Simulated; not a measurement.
ZnPt: a sweep of one setting

```yaml
crystal:
  lattice:
    - [2.85086, 0.00000, 0.00000]
    - [0.00000, 2.85086, 0.00000]
    - [0.00000, 0.00000, 3.49456]
  atoms:
    - { symbol: Zn, position: [0.50000, 0.50000, 0.50000] }
    - { symbol: Pt, position: [0.00000, 0.00000, 0.00000] }
```

Atoms are numbered in the order listed.

Structure from Materials Project entry mp-894 (possibly hypothetical), not relaxed further.

Spin–orbit coupling is left out, though it moves levels of the heavy atoms by tenths of an eV or more.

These are results of DFT, r2SCAN, all-electron LAPW, scalar-relativistic, not measurements.

Numerical set-up: a Γ-centred 12×12×9 k mesh, Fermi–Dirac smearing of 0.05 eV, basis error target 0.5 meV/atom, no spin polarisation. One setting is then changed at a time.

```csv
k mesh,free energy less the base's (meV/atom),P (GPa),cutoff chosen (eV)
12×12×9 (base),0.0,-0.68,302
4×4×3,52.4,-0.69,302
6×6×4,-20.4,-1.31,302
9×9×7,5.4,-0.51,302
17×17×13,2.5,-0.68,302
```

Timing: 5 timed runs behind this (inputs of 2 atoms) needed 5.1 to 98 s of wall time each (median 16 s), on one thread of Arm Neoverse V1 (where recorded). Some hosts were shared with other jobs. The program was a development build.
